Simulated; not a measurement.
# SrNbO3 (Pm-3m): reference runs

Reference runs on SrNbO3: the cell as given and a disturbed copy.

Everything below comes from runs of the program. Logs are shortened: lines on timing, memory, paths and dates and some standing lists are left out, and cuts for length are marked.

## (1) Starting point

It takes space group Pm-3m (No. 221, cubic). The conventional cell has a = 4.070 Å, b = 4.070 Å, c = 4.070 Å, α = 90.00°, β = 90.00°, γ = 90.00°. Nb (site symmetry m-3m) is surrounded by 6 O at 2.03 Å. Sr (site symmetry m-3m) has 12 O at 2.88 Å as nearest neighbours. O (site symmetry 4/mmm) has 2 Nb at 2.03 Å as nearest neighbours.

The cell comes from a database or a generator and needn't be the stable form of this composition.

## (2) Single point, PBE

Contents of input.yaml:

```yaml
crystal:
  lattice:
    - [4.0696897567, 0.0, 0.0]
    - [0.0, 4.0696897567, 0.0]
    - [0.0, 0.0, 4.0696897567]
  atoms:
    - { symbol: Nb, position: [0.0, 0.0, 0.0] }
    - { symbol: Sr, position: [0.5, 0.5, 0.5] }
    - { symbol: O, position: [0.5, 0.0, 0.0] }
    - { symbol: O, position: [0.0, 0.0, 0.5] }
    - { symbol: O, position: [0.0, 0.5, 0.0] }
kpoints:
  mp_grid: { grid: [7, 7, 7] }
scf:
  occupations: { method: fermi_dirac, width: 0.05 }
hamiltonian:
  xc: pbe
  pseudopotentials: { kind: all_electron, lapw: { basis_error: 0.001 } }
output:
  forces: true
  stress: true
  eigenvalues: true
  populations: true
```

Potentials or basis: all-electron LAPW, scalar-relativistic.

Command:

```
dft run input.yaml --threads 4 --pin off --max-ram 12288MiB --backend cpu --events-out ev --progress --plain --runs-dir out
```

Standard output:

```text
Warning: RAYON_NUM_THREADS=4 ignored (pool sized by the plan → 4); use --threads N
Nb: projections on atomic orbitals take those of the free atom 1s2 2s2 2p6 3s2 3p6 3d10 4s2 4p6 4d4 5s1, of charge +0.00 (hamiltonian.pseudopotentials.projection_atoms)
Sr: projections on atomic orbitals take those of the free atom 1s2 2s2 2p6 3s2 3p6 3d10 4s2 4p6 5s2, of charge +0.00 (hamiltonian.pseudopotentials.projection_atoms)
O: projections on atomic orbitals take those of the free atom 1s2 2s2 2p4, of charge +0.00 (hamiltonian.pseudopotentials.projection_atoms)
LAPW: plane waves up to 9.958 Å⁻¹, error target 1.0e-3 eV per atom; small_component_spin mean_spin; O in spheres of 0.944 Å, 8 of its electrons in bands, Dirac shells []; Sr in spheres of 1.091 Å, 28 of its electrons in bands, Dirac shells []; Nb in spheres of 1.091 Å, 31 of its electrons in bands, Dirac shells [] (how accurate: hamiltonian.pseudopotentials.lapw.basis_error, Limitations)
Engine: dft, aarch64-unknown-linux-gnu
Pseudopotentials: kind: all_electron
Pseudopotential: Nb, LAPW, valence charge 31, lapw/all_electron/scalar/gaussian/Nb, Koelling and Harmon's equation, gaussian nucleus
Pseudopotential: Sr, LAPW, valence charge 28, lapw/all_electron/scalar/gaussian/Sr, Koelling and Harmon's equation, gaussian nucleus
Pseudopotential: O, LAPW, valence charge 8, lapw/all_electron/scalar/gaussian/O, Koelling and Harmon's equation, gaussian nucleus
Functional definition: PBE
  parameter kappa = 0.804
  parameter beta = 0.06672455060314922
  exchange = pbe_x(kappa = kappa, mu = beta*pi^2/3)
  correlation = pbe_c(beta = beta)
Crystal: 5 atoms, lattice volume = 67.404 Å³
Basis set: ecut = 377.7964779693463 eV, 1141 PW (Γ), exchange–correlation at level 2
Bands: 50, of which v1, the nominal top of the filled ones, is band 42 counted from 1 (41 counted from 0)
Symmetry: 48 space group operations
Space group: Pm-3m (ITA 221), of the structure as read, at distance tolerance 4.1e-5 Å
k-points: 20 of 343
Non-local potential: Nb, projectors of the file, none
Non-local potential: Sr, projectors of the file, none
Non-local potential: O, projectors of the file, none
Initial density: superposition of atomic densities (chi_scale 0.1, normalization cell, long waves kept (reshape's long-wave potential 0.01 eV rms))
Initial wavefunctions: plane waves of lowest kinetic energy (no species holds an atomic orbital)
Functional: x = pbe(κ = 0.804, μ = 0.2195149727645171), c = pbe(β = 0.06672455060314922)
iter 1 solved again at ethr=1.71e-2 eV; its pass at ethr=1.00e-1 eV (dr2=1.42e1 eV) is discarded
SCF iter   1: F=—  HF=-196623.472249 eV  |F-HF|=—  |Δ(HF+E_count)|=         —  Δρ=1.31e-1  dr2=1.42e1  ethr=1.71e-2  ⟨swp⟩=2.0  Hψ=6194  notcnv=0
preconditioner: auto → Kerker (q_TF=auto, 2.825 Å⁻¹)  [metal: Δε(μ)=0.090 eV  Ē_g=15.987 eV  σ=0.050 eV  W_gap=0.41  n_scr=26 (ndim 8)  ℏωp=25.2 eV  f_vac=0.000  D(μ)=1.10/eV (n_scr^D=6)]
iter 2 solved again at ethr=4.99e-4 eV; its pass at ethr=1.71e-2 eV (dr2=4.14e-1 eV) is discarded
SCF iter   2: F=—  HF=-196617.100354 eV  |F-HF|=—  |Δ(HF+E_count)|=    6.37e0  Δρ=2.58e-2  dr2=4.12e-1  ethr=4.99e-4  ⟨swp⟩=2.0  Hψ=4937  notcnv=0
SCF iter   3: F=—  HF=-196616.879910 eV  |F-HF|=—  |Δ(HF+E_count)|=   2.20e-1  Δρ=3.61e-2  dr2=1.24e0  ethr=4.97e-4  ⟨swp⟩=3.0  Hψ=3180  notcnv=0
SCF iter   4: F=—  HF=-196616.732448 eV  |F-HF|=—  |Δ(HF+E_count)|=         —  Δρ=7.10e-3  dr2=3.21e-2  ethr=4.97e-4  ⟨swp⟩=3.0  Hψ=3026  notcnv=0
the basis was enlarged: its passes take 34.5 KiB over the memory plan, 4 of 4 planned eigensolver slots
SCF iter   5: F=—  HF=-196616.711761 eV  |F-HF|=—  |Δ(HF+E_count)|=   2.07e-2  Δρ=3.36e-3  dr2=1.32e-2  ethr=3.87e-5  ⟨swp⟩=3.0  Hψ=3134  notcnv=0
SCF iter   6: F=—  HF=-196616.710906 eV  |F-HF|=—  |Δ(HF+E_count)|=   8.55e-4  Δρ=1.41e-3  dr2=3.56e-3  ethr=1.59e-5  ⟨swp⟩=2.6  Hψ=3032  notcnv=0
SCF iter   7: F=—  HF=-196616.709324 eV  |F-HF|=—  |Δ(HF+E_count)|=   1.58e-3  Δρ=8.43e-4  dr2=8.73e-4  ethr=4.29e-6  ⟨swp⟩=3.0  Hψ=2963  notcnv=0
SCF iter   8: F=—  HF=-196616.709094 eV  |F-HF|=—  |Δ(HF+E_count)|=   2.30e-4  Δρ=1.48e-4  dr2=2.28e-5  ethr=1.05e-6  ⟨swp⟩=2.5  Hψ=2882  notcnv=0
SCF iter   9: F=—  HF=-196616.709088 eV  |F-HF|=—  |Δ(HF+E_count)|=   6.31e-6  Δρ=3.95e-5  dr2=8.70e-7  ethr=2.75e-8  ⟨swp⟩=3.0  Hψ=2914  notcnv=0
SCF iter  10: F=—  HF=-196616.709089 eV  |F-HF|=—  |Δ(HF+E_count)|=   8.26e-7  Δρ=1.81e-5  dr2=2.30e-7  ethr=1.05e-9  ⟨swp⟩=3.0  Hψ=2997  notcnv=0
SCF iter  11: F=-196616.709089 eV  HF=-196616.709089 eV  |F-HF|=2.02e-8  |Δ(HF+E_count)|=   3.92e-7  Δρ=6.71e-6  dr2=4.53e-8  ethr=2.78e-10  ⟨swp⟩=3.0  Hψ=3152  notcnv=0
SCF 1 converged in 11 iterations: F = -196616.709089 eV  dr2 = 4.53e-8
SCF converged after 11 iterations
Free energy (F): -196616.709089 eV
Harris-Foulkes:  -196616.709089 eV  (|F-HF|=2.02e-8)
Internal energy: -196616.699901 eV  (E = F + TS)
E sigma→0 (E₀):  -196616.704495 eV
Entropy (-TS):   -0.009188 eV (-1.838 meV/atom)
Fermi energy:    14.399802 eV
--- Per-component energies (eV) ---
  E_band       = -10854.567597
  E_kinetic    = 202767.069452
  E_xc         = -6803.184058
  E_electrostatic = -392580.585295  (all electrons and nuclei)
  E_smearing   = -0.009188  (= −TS)
  E_closure    = 0.000000  (closes the sum)
  E_atoms      = -196575.749161  (free atoms, spherical and without spin; not in F)
  Σ components = -196616.709089   (vs F -196616.709089, Δ=0.00e0)
  Basis errors (estimates in eV, not in F): energy 5.0e-4 per atom: plane waves 4.6e-4 (2.6e-4 summed), levels above the bands 3.7e-45, relativity 8.0e-8, radial functions 3.8e-5, core shells 1.8e-12; eigenvalues (radial functions only) 6.7e-6; not estimated: angular momenta, meshes, grids; target (lapw.basis_error) 1.0e-3; muffin-tin radii O 0.944 Å, Sr 1.091 Å, Nb 1.091 Å
--- Forces (eV/Å), atoms counted from 1 ---
  atom   1  Nb    -0.00000000     0.00000000     0.00000000
  atom   2  Sr     0.00000000    -0.00000000     0.00000000
  atom   3  O      0.00000000    -0.00000000    -0.00000000
  atom   4  O      0.00000000     0.00000000    -0.00000000
  atom   5  O      0.00000000    -0.00000000     0.00000000
  max |Σ_I F_I| component: 2.39e-29 eV/Å
--- Stress (GPa, compression-positive) ---
       -1.117218       0.000000       0.000000
        0.000000      -1.117218       0.000000
        0.000000       0.000000      -1.117218
  P = ⅓ Tr σ = -1.1172 GPa (-11.172 kbar)
--- Band table (eV; the first three rows and the last of 20) ---
  k-point 0: bands = ["-492.9590", "-492.9590", "-492.9590", "-422.7170", "-330.5995", "-330.5995", "-330.5995", "-314.7280", "-237.0966", "-237.0966", "-237.0966", "-180.1992", "-180.1992", "-180.1887", "-180.1887", "-180.1887", "-109.0402", "-109.0402", "-109.0389", "-109.0389", "-109.0389", "-42.2401", "-22.0333", "-18.4087", "-18.4087", "-18.4087", "-5.9671", "-5.4410", "-5.4410", "-3.9985", "-3.9985", "-3.9985", "8.8148", "8.8148", "8.8148", "9.8764", "9.8764", "9.8764", "10.5024", "10.5024", "10.5024", "13.3331", "13.3331", "13.3331", "16.1110", "16.2808", "16.2808", "17.2787", "17.2787", "19.3436"]
  k-point 1: bands = ["-492.9590", "-492.9590", "-492.9590", "-422.7170", "-330.5995", "-330.5995", "-330.5995", "-314.7280", "-237.0966", "-237.0966", "-237.0966", "-180.1992", "-180.1992", "-180.1887", "-180.1887", "-180.1887", "-109.0402", "-109.0402", "-109.0389", "-109.0389", "-109.0389", "-42.2397", "-22.0316", "-18.4346", "-18.4078", "-18.4078", "-5.9760", "-5.4361", "-5.3556", "-3.9942", "-3.9942", "-3.9042", "8.4958", "8.7778", "8.7778", "9.6327", "9.6327", "9.7399", "9.8988", "10.4250", "10.4250", "13.3798", "13.8409", "13.8409", "16.4943", "16.5759", "16.6002", "17.2842", "18.0000", "19.1916"]
  k-point 2: bands = ["-492.9590", "-492.9590", "-492.9590", "-422.7170", "-330.5995", "-330.5995", "-330.5995", "-314.7280", "-237.0966", "-237.0966", "-237.0966", "-180.1992", "-180.1992", "-180.1887", "-180.1887", "-180.1887", "-109.0402", "-109.0402", "-109.0389", "-109.0389", "-109.0389", "-42.2388", "-22.0277", "-18.4918", "-18.4057", "-18.4057", "-6.0818", "-5.4251", "-5.0278", "-3.9845", "-3.9845", "-3.7191", "7.5715", "8.6982", "8.6982", "9.1043", "9.1687", "9.1687", "9.4620", "10.3390", "10.3390", "13.4907", "14.8727", "14.8727", "17.1452", "17.1904", "17.3479", "17.6554", "18.8572", "19.3343"]
  k-point 19: bands = ["-492.9590", "-492.9590", "-492.9590", "-422.7170", "-330.5995", "-330.5995", "-330.5995", "-314.7280", "-237.0966", "-237.0966", "-237.0966", "-180.1992", "-180.1992", "-180.1887", "-180.1887", "-180.1887", "-109.0402", "-109.0402", "-109.0389", "-109.0389", "-109.0389", "-42.2341", "-22.0020", "-18.5321", "-18.5319", "-18.5319", "-4.8266", "-4.7067", "-4.7067", "-4.1190", "-4.1190", "-4.0128", "6.6601", "6.6601", "7.0227", "7.2472", "7.3289", "7.3289", "10.7991", "10.7991", "10.8694", "16.7042", "16.8124", "16.8124", "17.7296", "17.7296", "17.8402", "19.9467", "19.9467", "20.1528"]
--- Löwdin populations: 5 sites ---
  site symbol       q [e]
     0     Nb     39.9629
     1     Sr     36.2326
     2      O      8.8245
     3      O      8.8245
     4      O      8.8245
  spilling = 0.003214 (of n_electrons = 103.000000)
```

Run time: 9.5 s. Hardware: 4 threads of Arm Neoverse V2, shared host; peak memory 0.51 GiB.

What came out:

```
Free energy            : -196616.7091 eV
Pressure               : -1.1 GPa
Band gap on the k mesh : none (metal or under the smearing width)
Loewdin charges        : Nb +1.04; Sr +1.77; O -0.82 e
```

Levels at points of the mesh, in eV from the Fermi level:
```csv
k point,band 39,band 40,band 41,band 42,band 43,band 44
"(0.00, 0.00, 0.00)",-3.90,-3.90,-3.90,-1.07,-1.07,-1.07
```

Caveat: the atomic charges don't sum to the cell's charge; an odd number of electrons without spin polarisation forces a metal; a magnetic or distorted state may lie lower.

## (3) Single point, PBE (atoms moved at random, drawn with an rms of 0.05 Å)

Contents of input.yaml:

```yaml
crystal:
  lattice:
    - [4.0696897567, 0.0, 0.0]
    - [0.0, 4.0696897567, 0.0]
    - [0.0, 0.0, 4.0696897567]
  atoms:
    - { symbol: Nb, position: [0.000852, -0.009353, 0.006492] }
    - { symbol: Sr, position: [0.500788, 0.515094, 0.495185] }
    - { symbol: O, position: [0.509534, -0.015036, 0.004498] }
    - { symbol: O, position: [-0.005743, -0.002165, 0.503319] }
    - { symbol: O, position: [-0.01634, 0.500679, -0.011323] }
kpoints:
  mp_grid: { grid: [7, 7, 7] }
scf:
  occupations: { method: fermi_dirac, width: 0.05 }
hamiltonian:
  xc: pbe
  pseudopotentials: { kind: all_electron, lapw: { basis_error: 0.001 } }
output:
  forces: true
  stress: true
  eigenvalues: true
  populations: true
```

Potentials or basis: all-electron LAPW, scalar-relativistic.

Command:

```
dft run input.yaml --threads 4 --pin off --max-ram 12288MiB --backend cpu --events-out ev --progress --plain --runs-dir out
```

Standard output:

```text
Warning: RAYON_NUM_THREADS=4 ignored (pool sized by the plan → 4); use --threads N
Nb: projections on atomic orbitals take those of the free atom 1s2 2s2 2p6 3s2 3p6 3d10 4s2 4p6 4d4 5s1, of charge +0.00 (hamiltonian.pseudopotentials.projection_atoms)
Sr: projections on atomic orbitals take those of the free atom 1s2 2s2 2p6 3s2 3p6 3d10 4s2 4p6 5s2, of charge +0.00 (hamiltonian.pseudopotentials.projection_atoms)
O: projections on atomic orbitals take those of the free atom 1s2 2s2 2p4, of charge +0.00 (hamiltonian.pseudopotentials.projection_atoms)
LAPW: plane waves up to 10.148 Å⁻¹, error target 1.0e-3 eV per atom; small_component_spin mean_spin; O in spheres of 0.926 Å, 8 of its electrons in bands, Dirac shells []; Sr in spheres of 1.070 Å, 28 of its electrons in bands, Dirac shells []; Nb in spheres of 1.070 Å, 31 of its electrons in bands, Dirac shells [] (how accurate: hamiltonian.pseudopotentials.lapw.basis_error, Limitations)
[... 3 set-up lines as earlier in the session ...]
[... 67 lines left out ...]
  k-point 1: bands = ["-492.9636", "-492.9562", "-492.9554", "-422.7184", "-330.6030", "-330.6008", "-330.5991", "-314.7049", "-237.0738", "-237.0737", "-237.0731", "-180.2013", "-180.1995", "-180.1919", "-180.1898", "-180.1884", "-109.0174", "-109.0168", "-109.0161", "-109.0157", "-109.0156", "-42.2454", "-22.0136", "-18.4414", "-18.4215", "-18.4152", "-5.9842", "-5.4400", "-5.3593", "-3.9804", "-3.9689", "-3.8807", "8.4733", "8.7297", "8.7703", "9.5857", "9.6176", "9.7313", "9.8960", "10.4028", "10.4274", "13.4267", "13.8369", "13.8979", "16.4846", "16.5797", "16.6282", "17.3024", "18.0111", "19.2104"]
  k-point 2: bands = ["-492.9636", "-492.9562", "-492.9554", "-422.7184", "-330.6030", "-330.6008", "-330.5991", "-314.7049", "-237.0738", "-237.0737", "-237.0731", "-180.2013", "-180.1995", "-180.1919", "-180.1898", "-180.1884", "-109.0174", "-109.0168", "-109.0161", "-109.0157", "-109.0156", "-42.2445", "-22.0097", "-18.4977", "-18.4202", "-18.4132", "-6.0896", "-5.4241", "-5.0373", "-3.9703", "-3.9623", "-3.6941", "7.5577", "8.6342", "8.6804", "9.0258", "9.1635", "9.2222", "9.4749", "10.3279", "10.3506", "13.5375", "14.8533", "14.8978", "17.1439", "17.1905", "17.3629", "17.6191", "18.8783", "19.3400"]
  k-point 171: bands = ["-492.9636", "-492.9562", "-492.9554", "-422.7184", "-330.6030", "-330.6008", "-330.5991", "-314.7049", "-237.0738", "-237.0737", "-237.0731", "-180.2013", "-180.1995", "-180.1919", "-180.1898", "-180.1884", "-109.0174", "-109.0168", "-109.0161", "-109.0157", "-109.0156", "-42.2430", "-22.0018", "-18.5464", "-18.4441", "-18.4340", "-5.9598", "-5.2791", "-4.8699", "-3.9949", "-3.7851", "-3.6280", "6.7221", "7.6486", "8.0622", "8.3543", "8.6911", "9.4581", "9.6929", "9.9173", "9.9535", "14.4110", "15.7642", "15.8249", "18.1266", "18.2040", "18.3349", "18.7377", "19.1670", "19.3978"]
--- Löwdin populations: 5 sites ---
  site symbol       q [e]
     0     Nb     39.9623
     1     Sr     36.2325
     2      O      8.8237
     3      O      8.8243
     4      O      8.8235
  spilling = 0.003239 (of n_electrons = 103.000000)
```

populations.tsv:

```text
# site	symbol	l	j	q
# orbitals = lowdin
# n_electrons = 103.000000
# spilling = 0.003239
# projection_atom_Nb: 1s2 2s2 2p6 3s2 3p6 3d10 4s2 4p6 4d4 5s1
# projection_atom_Sr: 1s2 2s2 2p6 3s2 3p6 3d10 4s2 4p6 5s2
# projection_atom_O: 1s2 2s2 2p4
0	Nb	0_1S	-	1.999997
0	Nb	0_2S	-	1.999882
0	Nb	0_3S	-	1.997878
0	Nb	0_4S	-	1.954196
0	Nb	0_5S	-	0.449529
0	Nb	1_2P	-	6.000000
0	Nb	1_3P	-	5.999913
0	Nb	1_4P	-	5.983673
0	Nb	2_3D	-	9.999957
0	Nb	2_4D	-	3.577308
1	Sr	0_1S	-	1.999998
1	Sr	0_2S	-	1.999913
1	Sr	0_3S	-	1.998336
1	Sr	0_4S	-	1.962931
1	Sr	0_5S	-	0.295846
1	Sr	1_2P	-	6.000000
1	Sr	1_3P	-	5.999890
1	Sr	1_4P	-	5.975578
1	Sr	2_3D	-	9.999988
2	O	0_1S	-	1.998129
2	O	0_2S	-	1.759279
2	O	1_2P	-	5.066338
3	O	0_1S	-	1.998137
3	O	0_2S	-	1.759813
3	O	1_2P	-	5.066363
4	O	0_1S	-	1.998141
4	O	0_2S	-	1.760508
4	O	1_2P	-	5.064858
```

Run time: 2.5 min. Hardware: 4 threads of Arm Neoverse V2, shared host; peak memory 1.5 GiB.

What came out:

* Free energy: -196616.6307 eV
* Pressure: -0.7 GPa
* Largest force: 0.928 eV/Å
* Band gap on the k mesh: none (metal or under the smearing width)
* Loewdin charges: Nb +1.04; Sr +1.77; O -0.82 e

Forces on the atoms (eV/Å):
```
Nb   0.006  0.662 -0.532
Sr   0.078 -0.149  0.124
O   -0.907  0.184  0.076
O    0.306 -0.080 -0.060
O    0.517 -0.616  0.391
```

Caveat: the atomic charges don't sum to the cell's charge; an odd number of electrons without spin polarisation forces a metal; a magnetic or distorted state may lie lower.
